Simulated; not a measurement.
Set up this calculation, as the native input.

```yaml
Task: single point
Functional: PBE
Potentials_or_basis: built-in PAW
Cutoff: "420 eV (not typed: the program's choice for these potentials)"
k_mesh: 7 × 7 × 7
Occupations: fermi-dirac, width 0.05 eV
Spin: collinear spin, program default start
Fixed_moment: 0 μB
```

YbSe:

```
CELL_PARAMETERS angstrom
0.00000 2.93350 2.93350
2.93350 0.00000 2.93350
2.93350 2.93350 0.00000
ATOMIC_POSITIONS crystal
Yb 0.00000 0.00000 0.00000
Se 0.50000 0.50000 0.50000
```

The input as run:

input.yaml

```yaml
crystal:
  lattice:
    - [0.0, 2.9335, 2.9335]
    - [2.9335, 0.0, 2.9335]
    - [2.9335, 2.9335, 0.0]
  atoms:
    - { symbol: Yb, position: [0.0, 0.0, 0.0] }
    - { symbol: Se, position: [0.5, 0.5, 0.5] }
hamiltonian:
  xc: pbe
  pseudopotentials: { kind: paw }
magnetization:
  spin_polarized: true
  initial_magnetization: 0.0
  spin_locking: { lock_magnetization: hard }
kpoints:
  mp_grid: { grid: [7, 7, 7] }
scf:
  occupations: { method: fermi_dirac, width: 0.05 }
  lower_state_search: "off"
output:
  forces: true
  stress: true
  eigenvalues: true
  write_density: true
  write_potential: true
  elf: true
  volumetric_format: npy
```

Potentials or basis: built-in PAW.

The run is started by

```sh
$ dft run input.yaml --threads 2 --pin off --max-ram 5632MiB --backend cpu --events-out ev --progress --plain --runs-dir out
```

Results of the run:

```yaml
Pressure: -0.2 GPa
Net_moment: 0.00 μB per cell
Absolute_moment: 0.00 μB per cell
```

Caveat: spin-orbit coupling is left out, which moves the levels of the heavy elements; the total moment is fixed, so each spin has its own Fermi level; without U or exact exchange the f levels are misplaced, which can close gaps and shift moments and volumes; the thresholds are loose for stress.

It took 1.5 s on 2 threads of Arm Neoverse V2 (shared host), peak memory 0.34 GiB.
